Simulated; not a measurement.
# Te2Pd (Merenskyite) (P-3m1): reference runs

Reference runs on Te2Pd (Merenskyite): the cell as given and a disturbed copy.

All numbers are computed with an electronic-structure code; they aren't measurements. Logs are shortened: lines on timing, memory, paths and dates and some standing lists are left out, and cuts for length are marked.

## (1) The crystal as given

The structure is trigonal, space group P-3m1 (No. 164). Conventional cell: a = 4.037 Å, b = 4.037 Å, c = 5.126 Å, α = 90.00°, β = 90.00°, γ = 120.00°. Around Te (site symmetry 3m) lie 3 Pd at 2.66 Å. Around Pd (site symmetry -3m) lie 6 Te at 2.66 Å.

## (2) Single point, PBE

input.yaml

```yaml
crystal:
  lattice:
    - [4.0365, 0.0, 0.0]
    - [-2.01825, 3.4957115424, 0.0]
    - [0.0, 0.0, 5.1262]
  atoms:
    - { symbol: Te, position: [0.6666666667, 0.3333333333, 0.75] }
    - { symbol: Te, position: [0.3333333333, 0.6666666667, 0.25] }
    - { symbol: Pd, position: [0.0, 0.0, 0.0] }
kpoints:
  mp_grid: { grid: [8, 8, 5] }
scf:
  occupations: { method: fermi_dirac, width: 0.05 }
hamiltonian:
  xc: pbe
  pseudopotentials: { kind: all_electron, lapw: { basis_error: 0.001 } }
output:
  forces: true
  stress: true
  eigenvalues: true
  populations: true
```

Potentials or basis: all-electron LAPW, scalar-relativistic.

Command:

```console
dft run input.yaml --threads 2 --pin off --max-ram 6144MiB --backend cpu --events-out ev --progress --plain --runs-dir out
```

Output:

```text
Warning: RAYON_NUM_THREADS=2 ignored (pool sized by the plan → 2); use --threads N
Te: projections on atomic orbitals take those of the free atom 1s2 2s2 2p6 3s2 3p6 3d10 4s2 4p6 4d10 5s2 5p4, of charge +0.00 (hamiltonian.pseudopotentials.projection_atoms)
Pd: projections on atomic orbitals take those of the free atom 1s2 2s2 2p6 3s2 3p6 3d10 4s2 4p6 4d10, of charge +0.00 (hamiltonian.pseudopotentials.projection_atoms)
LAPW: plane waves up to 8.669 Å⁻¹, error target 1.0e-3 eV per atom; small_component_spin mean_spin; Pd in spheres of 1.333 Å, 28 of its electrons in bands, Dirac shells []; Te in spheres of 1.327 Å, 24 of its electrons in bands, Dirac shells [] (how accurate: hamiltonian.pseudopotentials.lapw.basis_error, Limitations)
Engine: dft, x86_64-unknown-linux-gnu
Pseudopotentials: kind: all_electron
Pseudopotential: Te, LAPW, valence charge 24, lapw/all_electron/scalar/gaussian/Te, Koelling and Harmon's equation, gaussian nucleus
Pseudopotential: Pd, LAPW, valence charge 28, lapw/all_electron/scalar/gaussian/Pd, Koelling and Harmon's equation, gaussian nucleus
Functional definition: PBE
  parameter kappa = 0.804
  parameter beta = 0.06672455060314922
  exchange = pbe_x(kappa = kappa, mu = beta*pi^2/3)
  correlation = pbe_c(beta = beta)
Crystal: 3 atoms, lattice volume = 72.333 Å³
Basis set: ecut = 286.3276087209155 eV, 795 PW (Γ), exchange–correlation at level 2
Bands: 46, of which v1, the nominal top of the filled ones, is band 38 counted from 1 (37 counted from 0)
Symmetry: 12 space group operations
Space group: P-3m1 (ITA 164), of the structure as read, at distance tolerance 4.2e-5 Å
k-points: 40 of 320
Non-local potential: Te, projectors of the file, none
Non-local potential: Pd, projectors of the file, none
Initial density: superposition of atomic densities (chi_scale 0.1, normalization cell, long waves kept (reshape's long-wave potential 0.00 eV rms))
Initial wavefunctions: plane waves of lowest kinetic energy (no species holds an atomic orbital)
Functional: x = pbe(κ = 0.804, μ = 0.2195149727645171), c = pbe(β = 0.06672455060314922)
iter 1 solved again at ethr=9.45e-3 eV; its pass at ethr=1.00e-1 eV (dr2=7.18e0 eV) is discarded
SCF iter   1: F=—  HF=-507079.171293 eV  |F-HF|=—  |Δ(HF+E_count)|=         —  Δρ=6.98e-2  dr2=7.19e0  ethr=9.45e-3  ⟨swp⟩=2.0  Hψ=11864  notcnv=0
preconditioner: auto → LDOS  [insulator: Δε(μ)=0.264 eV  Ē_g=10.226 eV  σ=0.050 eV  W_gap=0.63  n_scr=22 (ndim 8)  ℏωp=20.5 eV  f_vac=0.049  D(μ)=0.70/eV (n_scr^D=2)  ε∞_Penn≈5.0  β→1.0]
SCF iter   2: F=—  HF=-507079.964351 eV  |F-HF|=—  |Δ(HF+E_count)|=   7.93e-1  Δρ=4.69e-2  dr2=3.36e0  ethr=9.45e-3  ⟨swp⟩=3.0  Hψ=5398  notcnv=0
iter 3 solved again at ethr=2.86e-4 eV; its pass at ethr=4.42e-3 eV (dr2=2.17e-1 eV) is discarded
SCF iter   3: F=—  HF=-507076.343433 eV  |F-HF|=—  |Δ(HF+E_count)|=    3.62e0  Δρ=1.08e-2  dr2=2.17e-1  ethr=2.86e-4  ⟨swp⟩=2.0  Hψ=8905  notcnv=0
SCF iter   4: F=—  HF=-507076.285438 eV  |F-HF|=—  |Δ(HF+E_count)|=         —  Δρ=4.76e-3  dr2=3.91e-2  ethr=2.86e-4  ⟨swp⟩=2.0  Hψ=5478  notcnv=0
the basis was enlarged: its passes take 473.1 KiB over the memory plan, 2 of 2 planned eigensolver slots
SCF iter   5: F=—  HF=-507076.277580 eV  |F-HF|=—  |Δ(HF+E_count)|=   7.86e-3  Δρ=2.14e-3  dr2=6.81e-3  ethr=5.15e-5  ⟨swp⟩=2.0  Hψ=5453  notcnv=0
SCF iter   6: F=—  HF=-507076.275570 eV  |F-HF|=—  |Δ(HF+E_count)|=   2.01e-3  Δρ=1.14e-3  dr2=2.25e-3  ethr=8.96e-6  ⟨swp⟩=2.0  Hψ=5181  notcnv=0
SCF iter   7: F=—  HF=-507076.274902 eV  |F-HF|=—  |Δ(HF+E_count)|=   6.69e-4  Δρ=3.36e-4  dr2=1.84e-4  ethr=2.96e-6  ⟨swp⟩=2.0  Hψ=5181  notcnv=0
SCF iter   8: F=—  HF=-507076.274838 eV  |F-HF|=—  |Δ(HF+E_count)|=   6.39e-5  Δρ=3.85e-5  dr2=3.14e-6  ethr=2.42e-7  ⟨swp⟩=2.0  Hψ=5181  notcnv=0
SCF iter   9: F=-507076.274837 eV  HF=-507076.274837 eV  |F-HF|=6.01e-8  |Δ(HF+E_count)|=   1.02e-6  Δρ=8.77e-6  dr2=7.29e-8  ethr=4.13e-9  ⟨swp⟩=2.0  Hψ=5181  notcnv=0
SCF 1 converged in 9 iterations: F = -507076.274837 eV  dr2 = 7.29e-8
SCF converged after 9 iterations
Free energy (F): -507076.274837 eV
Harris-Foulkes:  -507076.274837 eV  (|F-HF|=6.01e-8)
Internal energy: -507076.259875 eV  (E = F + TS)
E sigma→0 (E₀):  -507076.267356 eV
Entropy (-TS):   -0.014962 eV (-4.987 meV/atom)
Fermi energy:    15.400176 eV
--- Per-component energies (eV) ---
  E_band       = -5386.088374
  E_kinetic    = 533815.939977
  E_xc         = -13507.357759
  E_electrostatic = -1027384.842093  (all electrons and nuclei)
  E_smearing   = -0.014962  (= −TS)
  E_closure    = 0.000000  (closes the sum)
  E_atoms      = -507065.433659  (free atoms, spherical and without spin; not in F)
  Σ components = -507076.274837   (vs F -507076.274837, Δ=0.00e0)
  Basis errors (estimates in eV, not in F): energy 4.4e-4 per atom: plane waves 3.8e-4 (2.1e-4 summed), levels above the bands 1.3e-70, relativity 3.9e-8, radial functions 5.7e-5, core shells 1.5e-7; eigenvalues (radial functions only) 1.2e-6; not estimated: angular momenta, meshes, grids; target (lapw.basis_error) 1.0e-3; muffin-tin radii Pd 1.333 Å, Te 1.327 Å
--- Forces (eV/Å), atoms counted from 1 ---
  atom   1  Te    -0.00000000    -0.00000000    -0.94204688
  atom   2  Te     0.00000000     0.00000000     0.94204688
  atom   3  Pd     0.00000000     0.00000000     0.00000000
  max |Σ_I F_I| component: 0.00e0 eV/Å
--- Stress (GPa, compression-positive) ---
        7.359011      -0.000000       0.000000
       -0.000000       7.359011       0.000000
        0.000000       0.000000       5.923011
  P = ⅓ Tr σ = 6.8803 GPa (68.803 kbar)
--- Band table (eV; the first three rows and the last of 40) ---
  k-point 0: bands = ["-310.2967", "-310.2967", "-310.2483", "-310.2483", "-310.2345", "-144.6323", "-144.6323", "-94.6907", "-94.6904", "-94.6630", "-94.6630", "-94.6629", "-94.6629", "-70.0273", "-35.8082", "-35.8082", "-35.6847", "-22.0245", "-22.0245", "-22.0191", "-22.0140", "-21.9996", "-21.9996", "-21.9906", "-21.9906", "-21.9877", "-21.9877", "1.6612", "5.0770", "9.1201", "9.9063", "9.9063", "11.6940", "11.6940", "12.9651", "15.1731", "15.1731", "16.2182", "16.2182", "17.1476", "18.3724", "20.6312", "21.6890", "21.6890", "24.9184", "25.0479"]
  k-point 1: bands = ["-310.2967", "-310.2967", "-310.2483", "-310.2483", "-310.2345", "-144.6323", "-144.6323", "-94.6907", "-94.6904", "-94.6630", "-94.6630", "-94.6629", "-94.6629", "-70.0273", "-35.8082", "-35.8082", "-35.6848", "-22.0226", "-22.0226", "-22.0186", "-22.0145", "-22.0032", "-22.0032", "-21.9906", "-21.9906", "-21.9861", "-21.9861", "1.8469", "4.5060", "9.8183", "9.9352", "9.9352", "11.6832", "11.6832", "13.0301", "14.8883", "14.8883", "16.3120", "16.6079", "16.6079", "18.7023", "21.1150", "21.3361", "21.3361", "24.0314", "24.0314"]
  k-point 2: bands = ["-310.2967", "-310.2967", "-310.2483", "-310.2483", "-310.2345", "-144.6323", "-144.6323", "-94.6906", "-94.6905", "-94.6629", "-94.6629", "-94.6629", "-94.6629", "-70.0273", "-35.8082", "-35.8082", "-35.6848", "-22.0174", "-22.0174", "-22.0173", "-22.0157", "-22.0103", "-22.0103", "-21.9905", "-21.9905", "-21.9843", "-21.9843", "2.3390", "3.5493", "9.9833", "9.9833", "10.9216", "11.6674", "11.6674", "13.3255", "14.5731", "14.5731", "14.8557", "17.1414", "17.1414", "19.6478", "20.8378", "20.8378", "21.5725", "23.1020", "23.1020"]
  k-point 39: bands = ["-310.2967", "-310.2967", "-310.2483", "-310.2483", "-310.2345", "-144.6323", "-144.6323", "-94.6906", "-94.6905", "-94.6630", "-94.6629", "-94.6629", "-94.6629", "-70.0272", "-35.8104", "-35.8098", "-35.6845", "-22.0212", "-22.0210", "-22.0180", "-22.0085", "-22.0064", "-22.0059", "-21.9890", "-21.9876", "-21.9874", "-21.9846", "3.8202", "3.9372", "9.3638", "9.6644", "10.5726", "11.1919", "11.5356", "11.8682", "12.0562", "12.6652", "12.9707", "17.1504", "17.6879", "21.6303", "21.9705", "23.0152", "23.2618", "23.9412", "24.4783"]
--- Löwdin populations: 3 sites ---
  site symbol       q [e]
     0     Te     52.2515
     1     Te     52.2515
     2     Pd     45.1976
  spilling = 0.001995 (of n_electrons = 150.000000)
```

Run time: 39 s. Hardware: 2 threads of AMD EPYC (Zen 3), shared host; peak memory 0.56 GiB.

Results:

```yaml
Free_energy: -507076.2748 eV
Pressure: 6.9 GPa
Largest_force: 0.942 eV/Å
Band_gap_on_the_k_mesh: none (metal or under the smearing width)
Loewdin_charges: Te -0.25; Pd +0.80 e
```

Forces on the atoms (eV/Å):
```
Te   0.000  0.000 -0.942
Te   0.000  0.000  0.942
Pd   0.000  0.000  0.000
```

Stress tensor (GPa, compression positive):
```
7.36 0.00 0.00
0.00 7.36 0.00
0.00 0.00 5.92
```

Caveat: the atomic charges don't sum to the cell's charge; the cell's inner coordinates are idealised or old, which leaves forces on the atoms.

## (3) Single point, PBE (atoms moved at random, drawn with an rms of 0.05 Å)

input.yaml, as its differences from that of step 2:

```diff
@@ -6,5 +6,5 @@
   atoms:
-    - { symbol: Te, position: [0.6666666667, 0.3333333333, 0.75] }
-    - { symbol: Te, position: [0.3333333333, 0.6666666667, 0.25] }
-    - { symbol: Pd, position: [0.0, 0.0, 0.0] }
+    - { symbol: Te, position: [0.677872, 0.334496, 0.745303] }
+    - { symbol: Te, position: [0.338469, 0.655167, 0.257468] }
+    - { symbol: Pd, position: [-0.002669, -0.004664, 0.009021] }
 kpoints:
```

Potentials or basis: all-electron LAPW, scalar-relativistic.

Command:

```console
dft run input.yaml --threads 2 --pin off --max-ram 6144MiB --backend cpu --events-out ev --progress --plain --runs-dir out
```

Wall time 5 min (2 threads of AMD EPYC (Zen 3), shared host); peak memory 1.1 GiB.

It converged, with:

| Item | Value |
| --- | --- |
| Free energy | -507076.3047 eV |
| Pressure | 5.7 GPa |
| Largest force | 0.885 eV/Å |
| Band gap on the k mesh | none (metal or under the smearing width) |
| Loewdin charges | Te -0.25; Pd +0.80 e |

Forces in eV/Å, atoms in the order of the input:
```
Te  -0.214 -0.060 -0.488
Te  -0.258  0.099  0.841
Pd   0.471 -0.039 -0.352
```

Stress tensor (GPa, compression positive):
```
 5.78  0.12 -0.09
 0.12  6.55  0.46
-0.09  0.46  4.89
```

Levels at points of the mesh, in eV from the Fermi level:
```csv
k point,band 34,band 35,band 36,band 37,band 38,band 39,band 40,band 41,band 42,band 43
"(0.00, 0.00, 0.00)",-3.60,-2.43,-0.24,-0.08,0.67,0.82,1.87,2.95,5.22,6.27
"(0.00, -0.50, 0.00)",-3.42,-3.34,-3.22,-2.96,-2.48,0.15,2.31,3.81,5.86,6.13
"(-0.50, 0.00, 0.00)",-3.41,-3.29,-3.21,-3.03,-2.47,0.03,2.35,3.82,5.88,6.22
"(-0.50, -0.50, 0.00)",-3.41,-3.28,-3.19,-3.03,-2.47,0.03,2.36,3.82,5.88,6.22
```

Caveat: the atomic charges don't sum to the cell's charge; the cell's inner coordinates are idealised or old, which leaves forces on the atoms.
